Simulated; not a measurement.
Runs of the program on AlP. It takes space group F-43m (No. 216, cubic). Conventional cell: a = 5.451 Å, b = 5.451 Å, c = 5.451 Å, α = 90.00°, β = 90.00°, γ = 90.00°. P (site symmetry -43m) is surrounded by 4 Al at 2.36 Å. Al (site symmetry -43m) is surrounded by 4 P at 2.36 Å.

```csv
task,level,potentials or basis,k mesh,cutoff (eV),basis error allowed,mesh quality,gap on the mesh (eV),pressure (GPa)
single point,HSE06,all-electron PAW datasets made for the crystal,6 × 6 × 6,290,-,not flagged,2.26,1.3
single point,PBE0,all-electron PAW datasets made for the crystal,4 × 4 × 4,290,-,coarse,(a),1.5
band structure,PBEsol,"all-electron LAPW, scalar-relativistic",8 × 8 × 8,218,0.001 eV/atom,not flagged,1.43,0.9
single point,HSE06,all-electron PAW datasets made for the crystal,4 × 4 × 4,290,-,coarse,2.26,(b)
```

Alike in all rows: no spin polarisation; cell as given; smearing fermi-dirac 0.05 eV.

Task: Estimate the missing entries.

Result: (a) 2.96; (b) 1.6.

Caveats: some runs use coarse meshes.

A k mesh can miss the band edges.

The runs don't all hold the same shells in valence.

Runs at the PBE level aren't shown here.

Wall time of the runs with 2 atoms in the input: PBEsol band structure, 8.3 s; PBE0 single point, 24 s; HSE06 single point (2 runs), 21 to 98 s each. They ran on one thread of Arm Neoverse V1 or Arm Neoverse V2. Each time covers all that its run computed. The hosts were shared with other jobs. The program was a development build.
